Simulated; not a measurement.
**TiSi: moving Si off its site**

TiSi, Cmmm, a = 3.632 Å, b = 4.235 Å, c = 3.804 Å (as given, not relaxed at this level: 0.1 GPa). The structure is a Materials Project entry; whether it is the stable form wasn't checked. The program: PBE, PAW, 420 eV, Γ-centred 18×18×12 mesh on 2 atoms, Gaussian smearing 0.15 eV; no spin polarisation.

```yaml
crystal:
  lattice:
    - [1.81618, -2.11762, 0.00000]
    - [1.81618, 2.11762, 0.00000]
    - [0.00000, 0.00000, 3.80393]
  atoms:
    - { symbol: Ti, position: [0.50000, 0.50000, 0.00000] }
    - { symbol: Si, position: [0.00000, 0.00000, 0.50000] }
```

Atom 2 (Si) moves by x along the unit vector (0.577, 0.577, 0.577), with its periodic images; all else is held. y is the free energy of the cell over the start, F the force along the path summed over the moved atoms. Symmetry makes y even in x.

| x (Å) | y (meV) | F (eV/Å) |
| --- | --- | --- |
| -0.3000 | ? | ? |
| -0.1500 | 57.4 | 0.78 |
| 0.0000 | 0.0 | 0.00 |
| 0.0375 | 3.5 | -0.19 |
| 0.0750 | 14.1 | -0.38 |
| 0.1125 | 32.0 | -0.58 |
| 0.1875 | 90.7 | -1.00 |
| 0.2250 | 132.3 | -1.23 |
| 0.2625 | 182.8 | -1.47 |

Problem. Fit y = c2 x² + c4 x⁴ to the energies of the other rows, give the force constant, and predict energy and force of the missing row.

Solution. Least squares on the rows shown. y = 2502.3 x² + 2187.9 x⁴. The force constant is 2 c2 = 5.00 eV/Å² (for all images moving together, not for a lone atom). The force −dy/dx at the missing row is 1.74 eV/Å (computed 1.73). At x = -0.3000 the fit asked for gives 242.9 meV. The run gave 242.8 meV, so the fit is 0.1 meV too high, a small miss on the scale of the series.

Cost: 9 runs of about 9.9 core-minutes in all, on Arm Neoverse V1 (shared hosts).